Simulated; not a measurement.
TiS2: the effect of functional

TiS2:

```
Ti S
1.0
     3.36589    0.00000    0.00000
    -1.68294    2.91494    0.00000
     0.00000    0.00000    5.61803
Ti S
1 2
Cartesian
  0.0000 0.0000 0.0000
  1.6829 0.9716 4.2135
  0.0000 1.9433 1.4045
```

The cell isn't the ideal one: volume scaled by 0.96.

Alike in all runs:

```yaml
Program: an electronic-structure code
Task: single point
Potentials_or_basis: built-in PAW
k_mesh: 9 × 9 × 5
Occupations: fermi-dirac, width 0.05 eV
Spin: no spin polarisation
```

Question: One run gave: gap on the mesh 0.04 eV; pressure 4.4 GPa; largest force 0.16 eV/Å. Which functional did it use?
A. PBEsol
B. LDA
C. r2SCAN

Answer: C.

| functional | cutoff | gap on the mesh (eV) | pressure (GPa) | largest force (eV/Å) |
| --- | --- | --- | --- | --- |
| LDA | 420 eV (not typed: the program's choice for these potentials) | none | -2.5 | 0.03 |
| PBEsol | 420 eV (not typed: the program's choice for these potentials) | none | 0.4 | 0.19 |
| r2SCAN | 500 eV (not typed: the program's choice for these potentials) | 0.04 | 4.4 | 0.16 |

Caveats: the PAW data sets come from PBE, with cores solved anew for the run's functional, which leaves a small shift of forces and pressure; odd divisions of the mesh miss points on the zone boundary, where band edges often lie, so the gap on the mesh can be too wide (some runs).

A k mesh can miss the band edges.

A gap of «none» marks a metal or a gap under the smearing width.

Wall times with 3 atoms in the input: LDA single point, 0.48 s; PBEsol single point, 0.65 s; r2SCAN single point, 1.4 s. They ran on 2 threads of AMD EPYC 9R45 (Zen 5). Launch command: `dft run input.yaml --threads 2 --pin off --max-ram 5632MiB --backend cpu --events-out ev --progress --plain --runs-dir out`. This isn't a like-for-like benchmark. The hosts were shared, so the times are rough. The program was a development build.
